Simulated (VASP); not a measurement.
The system is TiZn3.

```xyz
4
Lattice="3.8808 0.0000 0.0000 0.0000 3.8808 0.0000 0.0000 0.0000 3.8808" Properties=species:S:1:pos:R:3 pbc="T T T"
Zn    1.9404    0.0000    1.9404
Zn    1.9404    1.9404    0.0000
Zn    0.0000    1.9404    1.9404
Ti    0.0000    0.0000    0.0000
```

The cell comes from a database or a generator and needn't be the stable form of this composition.

Base run:

- Program: VASP 6.6.1
- Functional: TPSS
- Potentials or basis: VASP PAW PBE potentials, release 64 (Zn, Ti_sv)
- Cutoff: 520 eV
- k mesh: 5 × 5 × 5
- Occupations: fermi-dirac, width 0.05 eV
- Spin: no spin polarisation

Its results: pressure -1.2 GPa.

Task: The run is repeated on the same cell with these changes: functional from TPSS to r2SCAN. What comes out?

Result: Pressure 0.3 GPa.

Caveats: the PAW data sets were made with another functional, which shifts forces and pressure a little.

Wall times with 4 atoms in the input: r2SCAN band structure, 4.2 min; TPSS band structure, 5.4 min. They ran on one MPI rank of Intel Xeon Platinum 8488C (Sapphire Rapids). This isn't a like-for-like benchmark. The hosts were shared with other jobs, which can slow a run.
